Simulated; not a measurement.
# Step by step: NbIr, relaxation of cell and atoms

Computed with DFT, PBE, PAW with the program's default frozen-core files, scalar-relativistic.

Command: `dft run input.yaml --threads 1 --pin off --max-ram 2048MiB --backend cpu --events-out ev --progress --plain --runs-dir out` The run took 20 s on 1 thread of Intel(R) Xeon(R) Platinum 8488C (Sapphire Rapids), with other jobs on the host, peak memory 0.51 GiB.

```yaml
crystal:
  lattice:
    - [2.8878563079, 0.0, 0.0]
    - [0.0, 2.8878563079, 0.0]
    - [0.0, 0.0, 3.9118084582]
  atoms:
    - { symbol: Nb, position: [0.5, 0.5, 0.5] }
    - { symbol: Ir, position: [0.0, 0.0, 0.0] }
kpoints:
  mp_grid: { grid: [12, 12, 9] }
scf:
  occupations: { method: fermi_dirac, width: 0.05 }
hamiltonian:
  xc: pbe
  pseudopotentials: { kind: paw }
output:
  forces: true
  stress: true
  efg: { contact_densities: true }
relax:
  f_tol: 0.005
  max_steps: 80
  cell: {}
```

Spin–orbit coupling is left out, though it moves levels of the heavy atoms by tenths of an eV or more.

The geometry is COD entry 1538113, unchecked; take it as a test cell. The listed cell was then made from it by scaling, straining or moving an atom.

The cutoff is 420 eV; energies and pressures of the walk include the program's estimate of the Pulay term.

Each frame lists the cell vectors (Å), then Cartesian positions (Å); symmetry keeps all forces zero. Free energies count from the first step, -16488.6663 eV.

The walk took 5 evaluations in all; steps that aren't listed are left out.

Step 1: E = 0.0 meV, P = -3.88 GPa

```
cell 2.8879 0.0000 0.0000 0.0000 2.8879 0.0000 0.0000 0.0000 3.9118
Nb    1.4439    1.4439    1.9559
Ir    0.0000    0.0000    0.0000
```

Step 2: E = +39.9 meV, P = 11.85 GPa, step rejected

```
cell 2.8303 0.0000 0.0000 0.0000 2.8303 0.0000 0.0000 0.0000 3.8454
Nb    1.4152    1.4152    1.9227
Ir    0.0000    0.0000    0.0000
```

Question: How does the relaxation end?

Answer: It converges, with a = 2.871 Å, b = 2.871 Å, c = 3.896 Å, α = 90.00°, β = 90.00°, γ = 90.00° (conventional cell, space group P4/mmm). The last solve (on a basis chosen afresh for the final cell, so its energy is not quite comparable) gives E = -6.2 meV, P = 0.01 GPa:
```
cell 2.8713 0.0000 0.0000 0.0000 2.8713 0.0000 0.0000 0.0000 3.8956
Nb    1.4356    1.4356    1.9478
Ir    0.0000    0.0000    0.0000
```
